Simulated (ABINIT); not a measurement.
The system is LaP.

```xyz
2
Lattice="0.0000 3.0125 3.0125 3.0125 0.0000 3.0125 3.0125 3.0125 0.0000" Properties=species:S:1:pos:R:3 pbc="T T T"
La    0.0000    0.0000    0.0000
P     3.0125    3.0125    3.0125
```

Base run:

```yaml
Program: ABINIT 10.8.3 (patched build)
Functional: rPW86PBE
Potentials_or_basis: JTH PAW PBE v2.0
Cutoff: 680 eV
k_mesh: 8 × 8 × 8
Occupations: fermi-dirac, width 0.05 eV
Spin: no spin polarisation
```

Its results: band gap on the k mesh none (metal or under the smearing width); pressure 4.4 GPa.

**Question.** The run is repeated on the same cell with these changes: functional from rPW86PBE to SOGGA. What comes out?

**Answer.** Band gap on the k mesh none (metal or under the smearing width); pressure -2.4 GPa.

Caveats: the PAW data sets were made with another functional, which shifts forces and pressure a little; spin-orbit coupling is left out, which moves the levels of the heavy elements.

Wall time of the runs with 2 atoms in the input: rPW86PBE band structure, 2.2 min; SOGGA band structure, 2.3 min. They ran on one thread of Arm Neoverse V1. Launch command: `abinit run.abi > log 2>&1`. This isn't a like-for-like benchmark. The hosts were shared, so the times are rough.
